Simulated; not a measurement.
**SiC: Sc on a Si site**

Level of theory: PBE, collinear spin where a state has unpaired electrons to hold, scalar-relativistic; plane waves to 420 eV (PAW set soft_2), k-mesh 2×2×2 shifted by half a step.

The relaxed host crystal (Kohn–Sham gap 1.37 eV over the whole zone):

```yaml
crystal:
  lattice:
    - [0.00000, 2.18986, 2.18986]
    - [2.18986, 0.00000, 2.18986]
    - [2.18986, 2.18986, 0.00000]
  atoms:
    - { symbol: Si, position: [0.25000, 0.25000, 0.25000] }
    - { symbol: C, position: [0.00000, 0.00000, 0.00000] }
```

Supercell of 32 atoms, rows of the matrix [[1,1,-3],[1,1,1],[1,-3,1]] times the cell vectors; Sc on a Si site at (0.250, 0.250, 0.250) in fractions of the cell above. Atoms are relaxed at the host's cell; charged cells sit in a uniform background.

The defect was relaxed in the charges 0, -1. Distances from the Sc atom (Å), by shell of the perfect crystal:

| shell | perfect crystal | state A | state B |
| --- | --- | --- | --- |
| 4 C | 1.90 | 2.12 | 2.10 |

| state | moment of the cell (μB) | moment on Sc (μB) | gap of the cell on the mesh (eV) | carriers |
| --- | --- | --- | --- | --- |
| A | 1.00 | 0.08 | 0.00 | in a band of the host or near its edge |
| B | 0.00 | 0.00 | 2.14 | none in the bands |

On this mesh the host's own supercell has a gap of 2.69 eV.

Q: Which state has which charge?

A: A has charge 0; B has charge -1.

Q: What do these numbers say about the valence and the carriers?

A: At charge 0 a carrier lies in a band of the host or at its edge (levels aligned by the semicore states), so it isn't shown to be bound to the defect (semilocal functionals spread carriers too far and can miss a bound one), and no level is taken from that state.

No formation energy is given, since the neutral cell holds a carrier in a band.

Caveats: semilocal functionals make gaps too small, which shifts levels too; small supercell, so energies and levels can be off by tenths of an eV; the atoms kept the symmetry of the start, so a distorted state could lie lower.

Scandium on the silicon site behaves as a single acceptor: it brings three valence electrons to a site that needs four for its bonds. The missing electron in the neutral cell leaves a moment of 1.00 μB, of which only 0.08 μB sits on Sc. This fits Sc(III) with an empty d shell and a hole in valence states of mainly carbon 2p character, rather than an oxidised metal centre. The added electron fills that hole and leaves the metal's valence unchanged.

The Sc–C distances grow from 1.90 Å to 2.12 and 2.10 Å because Sc(III) is much larger than the silicon it replaces, and the stiff lattice probably holds them short of what scandium would prefer. The near-equal values in the two charges agree with a hole that has little weight on the metal.

The narrower gap of the negative cell, 2.14 against 2.69 eV on the same mesh, suggests that Sc perturbs the states at the band edges, but doesn't by itself establish a separate defect level.

Cost: 6 of the runs behind this took 1.1 to 21 s of wall time each (median 2.6 s), on 8 threads of Arm Neoverse V1. Among them: PBE cell relaxation (2 atoms), 1.7 s; PBE single point (32 atoms), 1.9 s; PBE phonon run, 3.4 s; PBE relaxation (2 runs, 32 atoms), 7.3 to 21 s each. Launch command: `dft run input.yaml --threads 8 --pin off --max-ram 16384MiB --backend cpu --events-out ev --progress --plain --runs-dir out`. Each time covers all that its run computed. The machines were shared, so the times are rough. The program was a development build.
